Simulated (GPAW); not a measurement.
Wanted: a Python script for a GPAW 26.7.0 run.

```
Task                : single point
Functional          : PBE
Potentials or basis : GPAW PAW data sets (gpaw-data 1.2.1)
Cutoff              : 800 eV
Basis               : pw
k mesh              : 7 × 7 × 7
Occupations         : fermi-dirac, width 0.05 eV
Spin                : no spin polarisation
Maxiter             : 150
```

The structure of Mg2Ge lies in Mg2Ge.xyz:

```xyz
3
Lattice="0.0000000000 3.1890000000 3.1890000000 3.1890000000 0.0000000000 3.1890000000 3.1890000000 3.1890000000 0.0000000000" Properties=species:S:1:pos:R:3 pbc="T T T"
Ge     0.0000000000      0.0000000000      0.0000000000
Mg     4.7835000000      4.7835000000      4.7835000000
Mg     1.5945000000      1.5945000000      1.5945000000
```

These files were run (other wordings do the same):

run.py

```python
from ase.io import read
from gpaw import PW
from gpaw.dft import DFT

atoms = read('Mg2Ge.xyz')

dft = DFT(atoms,
          mode=PW(800),
          xc='PBE',
          kpts={'size': (7, 7, 7), 'gamma': True},
          occupations={'name': 'fermi-dirac', 'width': 0.05},
          nbands=22,
          convergence={'density': 1e-05, 'energy': 1e-05},
          maxiter=150,
          txt='gpaw.txt')
print(f'Energy: {dft.calculate_energy():.6f} eV')
print('Forces (eV/A):')
print(dft.calculate_forces().round(4))
print('Stress (eV/A^3):', dft.calculate_stress().round(6))
dft.write_gpw_file('gs.gpw')
```

Potentials or basis: GPAW PAW data sets (gpaw-data 1.2.1), pw.

Run with:

```sh
$ OMP_NUM_THREADS=1 python run.py
```

Results of the run:

```json
{
 "Pressure": "1.1 GPa",
 "Band gap on the k mesh": "0.27 eV, indirect (least direct gap 1.08 eV)"
}
```

Caveat: an odd mesh through Γ misses points on the zone boundary, where band edges often lie.

Run time: 24 s on 1 thread of Arm Neoverse V2, on a shared host, peak memory 0.2 GiB.
